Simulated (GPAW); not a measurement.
Crystal: SnO2 (Cassiterite).

```xyz
6
Lattice="4.7380 0.0000 0.0000 0.0000 4.7380 0.0000 0.0000 0.0000 3.1865" Properties=species:S:1:pos:R:3 pbc="T T T"
Sn    2.3690    2.3690    1.5933
Sn    0.0000    0.0000    0.0000
O     3.8240    0.9140    1.5933
O     3.2830    3.2830    0.0000
O     0.9140    3.8240    1.5933
O     1.4550    1.4550    0.0000
```

- Program: GPAW 26.7.0
- Task: relaxation of cell and atoms
- Functional: revPBE
- Potentials or basis: the program's PAW data sets (release 1.2.1) made for this functional
- Cutoff: 800 eV
- Basis: pw
- k mesh: 4 × 4 × 5
- Occupations: fermi-dirac, width 0.05 eV
- Spin: no spin polarisation

At the start: pressure 13.0 GPa; volume 11.92 Å³/atom.

Question: How do energy, volume and symmetry change on relaxing?

Answer: Over 12 steps the energy falls by 30.6 meV/atom and the volume is 12.71 Å³/atom (+6.6 %); space group P4_2/mnm (No. 136, to 0.05 Å).

The path:
```csv
step,energy change (eV),largest force (eV/Å),pressure (GPa),volume (Å³)
1,0.0000,0.2844,12.98,71.53
2,-0.0417,0.1557,11.21,72.03
3,-0.1593,0.3034,2.62,74.88
4,-0.1698,0.2793,1.10,75.51
5,-0.1791,0.1441,-0.23,76.16
6,-0.1814,0.0338,-0.28,76.26
7,-0.1818,0.0122,-0.05,76.19
8,-0.1820,0.0245,0.08,76.15
9,-0.1824,0.0389,0.31,76.08
10,-0.1830,0.0389,0.40,76.09
11,-0.1835,0.0206,0.26,76.18
12,-0.1837,0.0044,0.07,76.26
```

Final structure:
```xyz
6
Lattice="4.8515 0.0000 0.0000 0.0000 4.8515 0.0000 0.0000 0.0000 3.2399" Properties=species:S:1:pos:R:3 pbc="T T T"
Sn    2.4258    2.4258    1.6200
Sn    0.0000    0.0000    0.0000
O     3.9141    0.9374    1.6200
O     3.3632    3.3632    0.0000
O     0.9374    3.9141    1.6200
O     1.4883    1.4883    0.0000
```

Caveat: the k mesh is coarse; the real-space grid changes only in steps as the cell moves.

Cost: the revPBE cell relaxation behind this (6 atoms in its input) took 12 min (wall time) on one thread of Arm Neoverse V1. The host was shared, so the time is rough.
